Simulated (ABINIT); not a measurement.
# AlIr (P1) in ABINIT: reference runs

Aim: a first look at AlIr with PBE, on the cell as given.

Everything below comes from runs of ABINIT 10.8.3 (patched build). Logs are shortened: lines on timing, memory, paths and dates and some standing lists are left out, and cuts for length are marked. The log counts tension as positive stress, the text compression.

### 1 The crystal as given

The typed cell holds 2 atoms: a = 3.178 Å, b = 3.180 Å, c = 3.125 Å, α = 82.30°, β = 97.86°, γ = 97.84°.

The cell comes from a database or a generator and needn't be the stable form of this composition.

### 2 Single point, PBE

run.abi

```
pp_dirpath "./"
pseudos "Al.GGA_PBE-JTH.xml, Ir.GGA_PBE-JTH.xml"

structure "poscar:POSCAR"
natom 2
chkprim 0
chksymtnons 0
tolsym 1.0e-6

ecut 435.382180 eV
pawecutdg 32.0
pawxcdev 0
pawovlp 30

kptopt 1
ngkpt 9 9 9
nshiftk 1
shiftk 0.0 0.0 0.0

ixc 11

nband 13
occopt 3
tsmear 0.00183747

nstep 100
tolvrs 1.0e-9

iomode 3
prtwf 0
prteig 0
prtebands 0
enunit 1
prtden 1
prtvha 1
prtvclmb 1
prtpot 1
```

POSCAR

```
AlIr
1.0
    3.1642971000     -0.2108944000     -0.2095637700
   -0.2108944000      3.1665058600      0.2050028800
   -0.2095637700      0.2050028800      3.1112701000
Al Ir
1 1
Direct
    0.9481559600      0.9523463200      0.0576145800  Al
    0.5518440400      0.5476536800      0.4423854200  Ir
```

Potentials or basis: JTH PAW PBE v2.0.

Started as:

```bash
$ abinit run.abi > log 2>&1
```

run.abo:

```text
.Version 10.8.3 of ABINIT
 Symmetries : space group P1 (#  1); Bravais aP (primitive triclinic)
================================================================================
 Values of the parameters that define the memory need of the present run
     intxc =       0    ionmov =       0      iscf =      17    lmnmax =      18
     lnmax =       6     mgfft =      24  mpssoang =       3    mqgrid =    3001
     natom =       2  nloc_mem =       2    nspden =       1   nspinor =       1
    nsppol =       1      nsym =       1    n1xccc =       1    ntypat =       2
    occopt =       3   xclevel =       2
       mpw =         650          nfft =       13824          nkpt =         365
 PAW method is used; the additional fine FFT grid is defined by:
   mgfftf=        32    nfftf =     32768
================================================================================
================================================================================

--------------------------------------------------------------------------------
------------- Echo of variables that govern the present computation ------------
--------------------------------------------------------------------------------
 -outvars: echo values of preprocessed input variables --------
            acell      1.0000000000E+00  1.0000000000E+00  1.0000000000E+00 Bohr
              amu      2.69815390E+01  1.92220000E+02
          chkprim           0
      chksymtnons           0
             ecut      1.60000000E+01 Hartree
           enunit           1
                       outvar_i_n : Printing only first  50 k-points.
              ixc          11
                       outvar_i_n : Printing only first  50 k-points.
         kptrlatt        9    0    0      0    9    0      0    0    9
          kptrlen      5.31494175E+01
            natom           2
            nband          13
            ngfft          24      24      24
          ngfftdg          32      32      32
             nkpt         365
            nstep         100
             nsym           1
           ntypat           2
                       prtocc : prtvol=0, do not print more k-points.
           occopt           3
        pawecutdg      3.20000000E+01 Hartree
          pawovlp      3.0000000000E+01
         pawxcdev           0
        prtebands           0
           prteig           0
           prtpot           1
         prtvclmb           1
           prtvha           1
            prtwf           0
            rprim      5.9796549000E+00 -3.9853265749E-01 -3.9601813121E-01
                      -3.9853265749E-01  5.9838288515E+00  3.8739929822E-01
                      -3.9601813121E-01  3.8739929822E-01  5.8794483927E+00
          spgroup           1
           tolsym      1.00000000E-06
           tolvrs      1.00000000E-09
           tsmear      1.83747000E-03 Hartree
            typat      1  2
           useylm           1
                       outvars : Printing only first  50 k-points.
           xangst      2.7873287202E+00  2.8274605756E+00  1.7578912091E-01
                       1.5379934448E+00  1.7084580544E+00  1.3730045941E+00
            xcart      5.2672879041E+00  5.3431261196E+00  3.3219329443E-01
                       2.9063863940E+00  3.2285178205E+00  2.5946026524E+00
             xred      9.4815596000E-01  9.5234632000E-01  5.7614580000E-02
                       5.5184404000E-01  5.4765368000E-01  4.4238542000E-01
            znucl       13.00000   77.00000

================================================================================

 chkinp: Checking input parameters for consistency.

================================================================================
== DATASET  1 ==================================================================

--- !DatasetInfo
iteration_state: {dtset: 1, }
dimensions: {natom: 2, nkpt: 365, mband: 13, nsppol: 1, nspinor: 1, nspden: 1, mpw: 650, }
cutoff_energies: {ecut:  16.0, pawecutdg:  32.0, }
electrons: {nelect:   1.80000000E+01, charge:   0.00000000E+00, occopt:   3.00000000E+00, tsmear:   1.83747000E-03, }
meta: {optdriver: 0, ionmov: 0, optcell: 0, iscf: 17, paral_kgb: 0, }
...

 Exchange-correlation functional for the present dataset will be:
  GGA: Perdew-Burke-Ernzerhof functional - ixc=11
  J.P.Perdew, K.Burke, M.Ernzerhof, PRL 77, 3865 (1996)

 Real(R)+Recip(G) space primitive vectors, cartesian coordinates (Bohr,Bohr^-1):
 R(1)=  5.9796549 -0.3985327 -0.3960181  G(1)=  0.1686426  0.0105414  0.0106646
 R(2)= -0.3985327  5.9838289  0.3873993  G(2)=  0.0105414  0.1684919 -0.0103920
 R(3)= -0.3960181  0.3873993  5.8794484  G(3)=  0.0106646 -0.0103920  0.1714870
 Unit cell volume ucvol=  2.0772650E+02 bohr^3
 Angles (23,13,12)=  8.23023753E+01  9.78606701E+01  9.78365391E+01 degrees

 Coarse grid specifications (used for wave-functions):

 getcut: wavevector=  0.0000  0.0000  0.0000  ngfft=  24  24  24
         ecut(hartree)=     16.000   => boxcut(ratio)=   2.22012

 getcut : COMMENT -
  Note that boxcut > 2.2 ; recall that boxcut=Gcut(box)/Gcut(sphere) = 2
  is sufficient for exact treatment of convolution.
  Such a large boxcut is a waste : you could raise ecut
  e.g. ecut=   19.715645 Hartrees makes boxcut=2

 Fine grid specifications (used for densities):

 getcut: wavevector=  0.0000  0.0000  0.0000  ngfft=  32  32  32
         ecut(hartree)=     32.000   => boxcut(ratio)=   2.09122

--- Pseudopotential description ------------------------------------------------
- pspini: atom type   1  psp file is ./Al.GGA_PBE-JTH.xml
 Pseudopotential format is: paw10
 basis_size (lnmax)=  4 (lmn_size=  8), orbitals=   0   0   1   1
 Spheres core radius: rc_sph= 1.90363307
 Shapefunction is SIN type: shapef(r)=[sin(pi*r/rshp)/(pi*r/rshp)]**2
 Radius for shape functions =  1.60786206
 Compensation charge density is not taken into account in XC energy/potential

- pspini: atom type   2  psp file is ./Ir.GGA_PBE-JTH.xml
 Pseudopotential format is: paw10
 basis_size (lnmax)=  6 (lmn_size= 18), orbitals=   0   0   1   1   2   2
 Spheres core radius: rc_sph= 2.51065676
 Shapefunction is SIN type: shapef(r)=[sin(pi*r/rshp)/(pi*r/rshp)]**2
 Radius for shape functions =  2.20407242
 Compensation charge density is not taken into account in XC energy/potential

   5.65293540E+02                                ecore*ucvol(ha*bohr**3)
--------------------------------------------------------------------------------

[... 7 lines left out ...]

     iter   Etot(hartree)      deltaE(h)  residm     nres2
 ETOT  1  -78.014261483492    -7.801E+01 3.317E+01 4.151E+00
 ETOT  2  -79.155499079780    -1.141E+00 1.322E-01 9.393E-01
 ETOT  3  -79.152781732168     2.717E-03 4.894E-02 1.835E-01
 ETOT  4  -79.152150029141     6.317E-04 4.327E-02 5.447E-02
 ETOT  5  -79.151876601746     2.734E-04 1.578E-02 3.175E-03
 ETOT  6  -79.151886522161    -9.920E-06 1.822E-02 3.254E-04
 ETOT  7  -79.151885832109     6.901E-07 9.707E-03 1.162E-05
 ETOT  8  -79.151885993213    -1.611E-07 7.790E-03 5.280E-06
 ETOT  9  -79.151885975011     1.820E-08 6.672E-03 9.989E-08
 ETOT 10  -79.151885976795    -1.784E-09 5.342E-03 1.529E-08
 ETOT 11  -79.151885977310    -5.150E-10 8.428E-03 3.609E-09
 ETOT 12  -79.151885977338    -2.767E-11 4.978E-03 8.721E-10

 At SCF step   12       nres2   =  8.72E-10 < tolvrs=  1.00E-09 =>converged.

 Cartesian components of stress tensor (hartree/bohr^3)
  sigma(1 1)= -4.83160652E-04  sigma(3 2)=  9.07733525E-04
  sigma(2 2)= -1.33663756E-04  sigma(3 1)=  6.84959505E-04
  sigma(3 3)= -4.25043873E-04  sigma(2 1)= -9.31641910E-04

--- !ResultsGS
iteration_state: {dtset: 1, }
comment   : Summary of ground state results
lattice_vectors:
- [  5.9796549,  -0.3985327,  -0.3960181, ]
- [ -0.3985327,   5.9838289,   0.3873993, ]
- [ -0.3960181,   0.3873993,   5.8794484, ]
lattice_lengths: [   6.00599,    6.00959,    5.90549, ]
lattice_angles: [ 82.302,  97.861,  97.837, ] # degrees, (23, 13, 12)
lattice_volume:   2.0772650E+02
convergence: {deltae: -2.767E-11, res2:  8.721E-10, residm:  4.978E-03, diffor: null, }
etotal    :  -7.91518860E+01
entropy   :   0.00000000E+00
fermie    :   4.14579643E-01
cartesian_stress_tensor: # hartree/bohr^3
- [ -4.83160652E-04,  -9.31641910E-04,   6.84959505E-04, ]
- [ -9.31641910E-04,  -1.33663756E-04,   9.07733525E-04, ]
- [  6.84959505E-04,   9.07733525E-04,  -4.25043873E-04, ]
pressure_GPa:   1.0218E+01
xred      :
- [  9.4816E-01,   9.5235E-01,   5.7615E-02, Al]
- [  5.5184E-01,   5.4765E-01,   4.4239E-01, Ir]
cartesian_forces: # hartree/bohr
- [  7.86019073E-02,   8.97166204E-02,  -7.80977826E-02, ]
- [ -7.86019073E-02,  -8.97166204E-02,   7.80977826E-02, ]
force_length_stats: {min:   1.42571370E-01, max:   1.42571370E-01, mean:   1.42571370E-01, }
...

 Integrated electronic density in atomic spheres:
 ------------------------------------------------
 Atom  Sphere_radius  Integrated_density
    1        1.90363          0.88254282
    2        2.51066         13.65443510

================================================================================

 ----iterations are completed or convergence reached----

 Mean square residual over all n,k,spin=   18.039E-06; max=  49.775E-04
 reduced coordinates (array xred) for    2 atoms
       0.948155960000      0.952346320000      0.057614580000
       0.551844040000      0.547653680000      0.442385420000
 rms dE/dt=  4.6540E-01; max dE/dt=  4.7545E-01; dE/dt below (all hartree)
    1      -0.464866694791     -0.475088642914      0.455706307560
    2       0.465504134463      0.475448254403     -0.455380706895

 cartesian coordinates (angstrom) at end:
    1      2.78732872023534     2.82746057556880     0.17578912090989
    2      1.53799344476466     1.70845805443120     1.37300459409011

 cartesian forces (hartree/bohr) at end:
    1      0.07860190725361     0.08971662043662    -0.07809778263748
    2     -0.07860190725361    -0.08971662043662     0.07809778263748
 frms,max,avg= 8.2313619E-02 8.9716620E-02  -5.738E-05 -3.196E-05 -2.945E-05 h/b

 cartesian forces (eV/Angstrom) at end:
    1      4.04187258130397     4.61341411296864    -4.01594945125912
    2     -4.04187258130397    -4.61341411296864     4.01594945125912
 frms,max,avg= 4.2327365E+00 4.6134141E+00  -2.951E-03 -1.644E-03 -1.514E-03 e/A
 length scales=  1.000000000000  1.000000000000  1.000000000000 bohr
              =  0.529177210544  0.529177210544  0.529177210544 angstroms
 Fermi (or HOMO) energy (eV) =  11.28129   Average Vxc (eV)= -11.32176
 Eigenvalues (   eV  ) for nkpt= 365  k points:
 kpt#   1, nband= 13, wtk=  0.00137, kpt=  0.0000  0.0000  0.0000 (reduced coord)
 -37.87998  -37.67341  -37.65689    0.59277    6.45062    6.56403    8.92636    9.50263
   9.99061   15.87520   15.92092   16.84844   18.38259
 prteigrs : prtvol=0 or 1, do not print more k-points.

--- !EnergyTerms
iteration_state     : {dtset: 1, }
comment             : Components of total free energy in Hartree
kinetic             :  1.06864092702387E+01
hartree             :  1.62185333711491E+01
xc                  : -4.67888863268630E+00
Ewald energy        : -6.15484540024191E+01
psp_core            :  2.72133565806074E+00
local_psp           : -5.06885502583217E+01
PAW spherical_terms :  8.13793996503839E+00
internal            : -7.91516746289402E+01
'-kT*entropy'       : -2.10479525626128E-04
total_energy        : -7.91518851084659E+01
total_energy_eV     : -2.15383251778398E+03
...

--- !EnergyTermsDC
iteration_state     : {dtset: 1, }
comment             : '"Double-counting" decomposition of free energy'
band_energy         : -5.09982481690604E+00
Ewald energy        : -6.15484540024191E+01
psp_core            :  2.72133565806074E+00
xc_dc               : -1.53832498059033E+01
PAW spherical_terms :  1.58517469355773E-01
internal            : -7.91516754978119E+01
'-kT*entropy'       : -2.10479525626128E-04
total_energy_dc     : -7.91518859773376E+01
total_energy_dc_eV  : -2.15383254142718E+03
...

--- !EnergyTermsWithPAWCore
iteration_state     : {dtset: 1, }
comment             : 'Components of total free energy, including PAW core contributions'
Total energy        : -1.80707107934904E+04
Total energy DC     : -1.80707107943593E+04
Total energy (eV)   : -4.91729091141086E+05
Total energy DC (eV): -4.91729091164729E+05
...

 Cartesian components of stress tensor (hartree/bohr^3)
  sigma(1 1)= -4.83160652E-04  sigma(3 2)=  9.07733525E-04
  sigma(2 2)= -1.33663756E-04  sigma(3 1)=  6.84959505E-04
  sigma(3 3)= -4.25043873E-04  sigma(2 1)= -9.31641910E-04

-Cartesian components of stress tensor (GPa)         [Pressure=  1.0218E+01 GPa]
- sigma(1 1)= -1.42150771E+01  sigma(3 2)=  2.67064423E+01
- sigma(2 2)= -3.93252347E+00  sigma(3 1)=  2.01522044E+01
- sigma(3 3)= -1.25052225E+01  sigma(2 1)= -2.74098513E+01

== END DATASET(S) ==============================================================
================================================================================

 -outvars: echo values of variables after computation  --------
            acell      1.0000000000E+00  1.0000000000E+00  1.0000000000E+00 Bohr
           etotal     -7.9151885977E+01
            fcart      7.8601907254E-02  8.9716620437E-02 -7.8097782637E-02
                      -7.8601907254E-02 -8.9716620437E-02  7.8097782637E-02
            rprim      5.9796549000E+00 -3.9853265749E-01 -3.9601813121E-01
                      -3.9853265749E-01  5.9838288515E+00  3.8739929822E-01
                      -3.9601813121E-01  3.8739929822E-01  5.8794483927E+00
           strten     -4.8316065179E-04 -1.3366375595E-04 -4.2504387262E-04
                       9.0773352520E-04  6.8495950500E-04 -9.3164190954E-04
           xangst      2.7873287202E+00  2.8274605756E+00  1.7578912091E-01
                       1.5379934448E+00  1.7084580544E+00  1.3730045941E+00
             xred      9.4815596000E-01  9.5234632000E-01  5.7614580000E-02
                       5.5184404000E-01  5.4765368000E-01  4.4238542000E-01
 Calculation completed.
```

Run time: 92 s. Hardware: 1 thread of Arm Neoverse V1, shared host; peak memory 0.21 GiB.

Results:

```
Free energy            : -2153.8325 eV
Pressure               : 10.2 GPa
Largest force          : 7.331 eV/Å
Band gap on the k mesh : none (metal or under the smearing width)
```

Forces on the atoms (eV/Å):
```
Al   4.042  4.613 -4.016
Ir  -4.042 -4.613  4.016
```

Stress tensor (GPa, compression positive):
```
 14.22  27.41 -20.15
 27.41   3.93 -26.71
-20.15 -26.71  12.51
```

Levels at points of the mesh, in eV from the Fermi level:
| k point | band 7 | band 8 | band 9 | band 10 | band 11 | band 12 |
| --- | --- | --- | --- | --- | --- | --- |
| (0.00, 0.00, 0.00) | -2.35 | -1.78 | -1.29 | 4.59 | 4.64 | 5.57 |

Caveat: forces of over 1 eV/Å show positions far from the minimum, so gaps and moduli don't describe the material at rest; the atomic spheres overlap. Spin-orbit coupling is left out, which matters for the levels of Ir.
